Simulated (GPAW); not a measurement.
Runs of GPAW 26.7.0 on ZnS (Wurtzite-2H). It takes space group P6_3mc (No. 186, hexagonal). The conventional cell has a = 3.811 Å, b = 3.811 Å, c = 6.234 Å, α = 90.00°, β = 90.00°, γ = 120.00°. Zn (site symmetry 3m) has 4 S at 2.31 to 2.40 Å as nearest neighbours. Around S (site symmetry 3m) lie 4 Zn at 2.31 to 2.40 Å. 

| task | level | potentials or basis | cell | k mesh | cutoff (eV) | smearing | response ecut | response k mesh | response bands | kernels | coarser k mesh | gap on the mesh (eV) | pressure (GPa) | relaxed volume (Å³/atom) | largest force (eV/Å) |
| --- | --- | --- | --- | --- | --- | --- | --- | --- | --- | --- | --- | --- | --- | --- | --- |
| dielectric tensor | PBE | GPAW PAW data sets (gpaw-data 1.2.1), newer versions, pw | as given | 7 × 7 × 4 | 400 | fermi-dirac 0.001 eV | 60 eV | 18 × 18 × 10 | 50 | ["RPA", "LR0.3", "ALDA_X"] | 13 × 13 × 7 | (c) | - | - | - |
| relaxation of cell and atoms | TASK | GPAW PAW data sets (gpaw-data 1.2.1), pw | relaxed | 6 × 6 × 3 | 600 | fermi-dirac 0.05 eV | - | - | - | - | - | 3.58 | 0.0 | 21.17 | 0.01 |
| band structure | SOGGA | PAW data sets generated in the run's folder for this functional, pw | as given | 6 × 6 × 3 | 600 | fermi-dirac 0.05 eV | - | - | - | - | - | 2.09 | -1.5 | - | 0.31 |
| band structure | revPBE | the program's PAW data sets (release 1.2.1) made for this functional, pw | as given | 6 × 6 × 3 | 600 | fermi-dirac 0.05 eV | - | - | - | - | - | 2.37 | 4.5 | - | 0.34 |
| relaxation of cell and atoms | PBEsol+D4 | PAW data sets generated in the run's folder for this functional, pw | relaxed | 6 × 6 × 3 | 600 | fermi-dirac 0.05 eV | - | - | - | - | - | (b) | 0.0 | 18.88 | 0.01 |
| relaxation of cell and atoms | r2SCAN+D3(BJ) | GPAW PAW data sets (gpaw-data 1.2.1), pw | relaxed | 6 × 6 × 3 | 600 | fermi-dirac 0.05 eV | - | - | - | - | - | 2.90 | 0.1 | 19.14 | 0.01 |
| relaxation of cell and atoms | PBEsol+D3(BJ) | PAW data sets generated in the run's folder for this functional, pw | relaxed | 6 × 6 × 3 | 600 | fermi-dirac 0.05 eV | - | - | - | - | - | (d) | 0.0 | 18.70 | 0.01 |
| band structure | C09-vdW | GPAW PAW data sets (gpaw-data 1.2.1), pw | as given | 6 × 6 × 3 | 600 | fermi-dirac 0.05 eV | - | - | - | - | - | 2.20 | - | - | 0.33 |
| dielectric tensor | LDA | the program's PAW data sets (release 1.2.1) made for this functional, pw | as given | 7 × 7 × 4 | 400 | fermi-dirac 0.001 eV | 80 eV | 10 × 10 × 6 | 58 | ["RPA"] | 10 × 10 × 6 | 1.99 | - | - | - |
| band structure | PBEint | PAW data sets generated in the run's folder for this functional, pw | as given | 6 × 6 × 3 | 600 | fermi-dirac 0.05 eV | - | - | - | - | - | 2.19 | 0.1 | - | 0.32 |
| band structure | optB88-vdW | GPAW PAW data sets (gpaw-data 1.2.1), pw | as given | 6 × 6 × 3 | 600 | fermi-dirac 0.05 eV | - | - | - | - | - | (a) | - | - | 0.34 |

Alike in all rows: no spin polarisation.

Question: Estimate the missing entries.

Answer: (a) 2.25; (b) 2.23; (c) 2.24; (d) 2.27.

Caveats: the real-space grid changes only in steps as the cell moves (some runs); the PAW data sets were made with another functional, which shifts forces and pressure a little (some runs); an odd mesh through Γ misses points on the zone boundary, where band edges often lie (some runs); the long-wavelength limit can be off by several per cent where d states take part (some runs).

Not every run made on this cell is shown here.

Timing: 11 timed runs behind this (inputs of 4 atoms) needed 74 s to 25 min of wall time each (median 2.5 min), on one thread of various AMD EPYC, Arm Neoverse and Intel Xeon processors. Of these: PBEint band structure, 74 s; optB88-vdW band structure, 2.1 min; revPBE band structure, 2.5 min; PBEsol+D3(BJ) cell relaxation, 3.5 min; PBEsol+D4 cell relaxation, 3.9 min; r2SCAN+D3(BJ) cell relaxation, 15 min. Each time covers all that its run computed. The hosts were shared with other jobs, which can slow a run.
